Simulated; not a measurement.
Gradients around a point defect in Li2O with an Li vacancy

Defect: an Li vacancy, cell charge -1, 23 atoms; a supercell of Li2O (antifluorite type, Fm-3m) built from a measured structure from the Crystallography Open Database (COD), with the ions relaxed around the defect (PBE).

Space group F-43m (No. 216); a = 9.2200 Å.

| site | Wyckoff | site symmetry | x | y | z |
| --- | --- | --- | --- | --- | --- |
| Li1 | 24g | 2.mm | 0.7500 | 0.0029 | 0.7500 |
| Li7 | 4b | -43m | 0.0000 | 0.5000 | 0.0000 |
| Li8 | 4d | -43m | 0.7500 | 0.7500 | 0.7500 |
| Li9 | 24f | 2.mm | 0.0000 | 0.7720 | 0.0000 |
| Li15 | 4c | -43m | 0.2500 | 0.2500 | 0.2500 |
| O16 | 16e | .3m | 0.3698 | 0.1302 | 0.3698 |
| O19 | 16e | .3m | 0.8733 | 0.8733 | 0.6267 |

One atom of each set is listed; the run and its k-mesh use a cell of 23 atoms with edges of 6.52, 6.52, 6.52 Å.

The vacancy sits at fractional position (0.5000, 0.0000, 0.5000).

All values are calculated (DFT, PBE, plane waves and PAW, scalar-relativistic, 420 eV cutoff, Γ-centred 4×4×4 k-points, Fermi–Dirac smearing 0.01 eV, cell charge -1), not measured.

V_zz is the principal component of the electric field gradient with the largest magnitude, η = (V_xx − V_yy)/V_zz and C_Q = eQV_zz/h.

Moments used: Q(17O) = -25.58 mb; Q(7Li) = -40.10 mb.

**Question.** List the sites by distance from the defect with their parameters.

**Answer.** The run is not spin-polarised.

```json
{"site": "O16", "atoms alike": "4", "distance (Å)": "2.08", "to the next image (Å)": "4.97", "V_zz (10²¹ V/m²)": "-1.03", "η": "0.00", "C_Q (MHz)": "0.636"}
{"site": "Li9", "atoms alike": "6", "distance (Å)": "2.10", "to the next image (Å)": "5.25", "V_zz (10²¹ V/m²)": "0.20", "η": "0.60", "C_Q (MHz)": "-0.195"}
{"site": "Li1", "atoms alike": "6", "distance (Å)": "3.26", "to the next image (Å)": "3.26", "V_zz (10²¹ V/m²)": "-0.045", "η": "0.07", "C_Q (MHz)": "0.044"}
{"site": "O19", "atoms alike": "4", "distance (Å)": "3.82", "to the next image (Å)": "3.82", "V_zz (10²¹ V/m²)": "-0.68", "η": "0.00", "C_Q (MHz)": "0.418"}
{"site": "Li8", "atoms alike": "1", "distance (Å)": "3.99", "to the next image (Å)": "3.99", "V_zz (10²¹ V/m²)": "0.00", "η": "–", "C_Q (MHz)": "0"}
{"site": "Li15", "atoms alike": "1", "distance (Å)": "3.99", "to the next image (Å)": "3.99", "V_zz (10²¹ V/m²)": "0.00", "η": "–", "C_Q (MHz)": "0"}
{"site": "Li7", "atoms alike": "1", "distance (Å)": "4.61", "to the next image (Å)": "4.61", "V_zz (10²¹ V/m²)": "0.00", "η": "–", "C_Q (MHz)": "0"}
```

In the pure host every site is cubic and has no gradient, so all of these come from the defect and its images; values under about 0.05 can also be noise of the relaxation.

The defect repeats with the cell of 23 atoms, so it feels its images. Li1, O19, Li8, Li15 and Li7 lie about as near to a second image as to the first, so V_zz and η there (zeros too) aren't those beside a lone defect. A uniform background compensates the cell's charge. With these PAW files V_zz is typically within 2 to 3 % of all-electron values, but misses above 10 % occur on Li. The cell keeps the host's lattice, and with the defect in it the PBE pressure is -7 GPa (in a charged cell this depends on the convention for the mean potential).

Run time: the run behind this (23 atoms in its input) needed 38 s of wall time on one thread of Arm Neoverse V1. The command was `dft run input.yaml --threads 1 --pin off --max-ram 2560MiB --backend cpu --events-out ev --progress --plain --runs-dir out`. The machine was shared with other jobs. The program was a development build.
